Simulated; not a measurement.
**K2Si3SnO9: ¹¹⁹Sn Mössbauer parameters**

Cell: a computed structure from the Materials Project (it need not be an observed phase), atoms as given.

Space group R3:H (No. 146); a = 10.3283, c = 15.0102 Å, γ = 120.00°.

| site | Wyckoff | site symmetry | x | y | z |
| --- | --- | --- | --- | --- | --- |
| K1 | 9b | 1 | 0.8904 | 0.3260 | 0.3362 |
| K2 | 3a | 3. | 0.0000 | 0.0000 | 0.5017 |
| Si5 | 9b | 1 | 0.3193 | 0.2117 | 0.6628 |
| Si7 | 9b | 1 | 0.6077 | 0.0094 | 0.4969 |
| Sn11 | 3a | 3. | 0.0000 | 0.0000 | 0.2544 |
| Sn12 | 3a | 3. | 0.0000 | 0.0000 | 0.7735 |
| O13 | 9b | 1 | 0.8212 | 0.9564 | 0.8562 |
| O14 | 9b | 1 | 0.9515 | 0.1349 | 0.6920 |
| O15 | 9b | 1 | 0.1901 | 0.0933 | 0.1749 |
| O16 | 9b | 1 | 0.0725 | 0.1865 | 0.3375 |
| O17 | 9b | 1 | 0.7540 | 0.0418 | 0.5592 |
| O23 | 9b | 1 | 0.9856 | 0.6423 | 0.3912 |

One atom of each set is listed; the run and its k-mesh use a cell of 30 atoms with edges of 7.78, 7.78, 7.78 Å.

All values are calculated (DFT, r2SCAN, plane waves and PAW, scalar-relativistic, 500 eV cutoff, Γ-centred 3×3×3 k-points, Fermi–Dirac smearing 0.02 eV), not measured.

Isomer shifts (against SnO₂) follow from the electron density at the nucleus, δ = α(ρ − ρ₀), with α = 0.093 mm s⁻¹ a₀³ and ρ₀ = 183072.84 a₀⁻³ from a line fitted to 8 measured compounds at this level of theory (rms miss 0.14 mm/s). ΔE_Q = ½eQV_zz(1 + η²/3)^½ with Q = -0.132 b for the 23.9 keV state.

(1) What would the ¹¹⁹Sn spectrum's parameters be?

Results:

(1) 

| site | atoms | first shell | ρ − ρ₀ (a₀⁻³) | δ (mm/s) | ΔE_Q (mm/s) | η |
| --- | --- | --- | --- | --- | --- | --- |
| Sn11 | 1 | 6 O at 2.08–2.09 Å | -1.0 | -0.10 | -0.14 | 0.00 |
| Sn12 | 1 | 6 O at 2.08–2.09 Å | -1.0 | -0.10 | -0.09 | 0.00 |

The shifts of Sn11, Sn12 are typical of Sn(IV) in an ionic setting.

At this cell the principal stresses reach 5 GPa in size with r2SCAN, which can matter for small gradients. The largest force is 0.5 eV/Å, so the atoms aren't at the calculated equilibrium and relaxing them would move these values. Without spin–orbit coupling (the program notes it for Sn) the gradients can shift by some per cent, and by up to a factor of two, as the program warns. With these PAW files V_zz is typically within 2 to 3 % of all-electron values, but misses above 10 % occur on Sn.

The run behind this (30 atoms in its input) took 2.8 min (wall time) on one thread of Arm Neoverse V1. Launch command: `dft run input.yaml --threads 1 --pin off --max-ram 2560MiB --backend cpu --events-out ev --progress --plain --runs-dir out`. The host was shared, and the program was a development build.
